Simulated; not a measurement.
# Calculated 91Zr NMR of the central transition for Zr₃N₄

Cell: a Materials Project structure (computed, not necessarily an observed phase), taken as it stands.

Space group Fd-3m:1 (No. 227); a = 9.1428 Å.

```csv
site,Wyckoff,site symmetry,x,y,z
Zr1,16d,.-3m,0.3750,0.3750,0.6250
Zr3,8a,-43m,0.7500,0.7500,0.2500
N,32e,.3m,0.6329,0.6329,0.8671
```

One atom of each set is listed; the run and its k-mesh use a cell of 14 atoms with edges of 6.46, 6.46, 6.46 Å.

All values are calculated (DFT, HSE06, plane waves and PAW (field gradients read without the response of the frozen cores, which leaves them typically 4 to 6 % off), scalar-relativistic, 420 eV cutoff, Γ-centred 3×3×3 k-points, Fermi–Dirac smearing 0.02 eV), not measured.

91Zr has I = 5/2 and Q = -176.0 mb (Pyykkö 2018); at 11.7 T its Larmor frequency is ν₀ = 46.5 MHz. Only the quadrupole interaction is simulated: positions count from each site's isotropic chemical shift, and shift anisotropy, dipolar and J coupling are left out, though they dominate static lines narrower than about 10 kHz.

Task: What does the 91Zr spectrum (static powder) show for each site?

Result: 

| site | first shell | C_Q (MHz) | η | P_Q (MHz) | δ_QIS (ppm) | breadth (kHz) |
| --- | --- | --- | --- | --- | --- | --- |
| Zr1 | 6 N at 2.22 Å | 13.9 | 0.00 | 13.9 | -536 | 130 |
| Zr3 | 4 N at 2.10 Å | 0 | – | 0 | 0 | 0 |

δ_QIS = −(ν_Q²/30ν₀²)[I(I+1) − 3/4](1 + η²/3) × 10⁶ ppm with ν_Q = 3|C_Q|/[2I(2I−1)]; it falls as 1/B₀² in ppm, and the breadth as 1/B₀ in kHz.

An axis of threefold or higher order runs through Zr1, so V_zz lies along it and η is zero. Zr3 sits on a cubic site, where every gradient vanishes.

Without spin–orbit coupling (the program notes it for Zr) the gradients can shift by some per cent, and by up to a factor of two, as the program warns.

Cost: the run behind this (14 atoms in its input) took 67 s on one thread of AMD EPYC 9R14 (Zen 4), with a peak memory of 1.7 GiB. Launch command: `dft run input.yaml --threads 1 --pin off --max-ram 3072MiB --backend cpu --events-out ev --progress --plain --runs-dir out`. The host was shared, so the time is rough. The program was a development build.
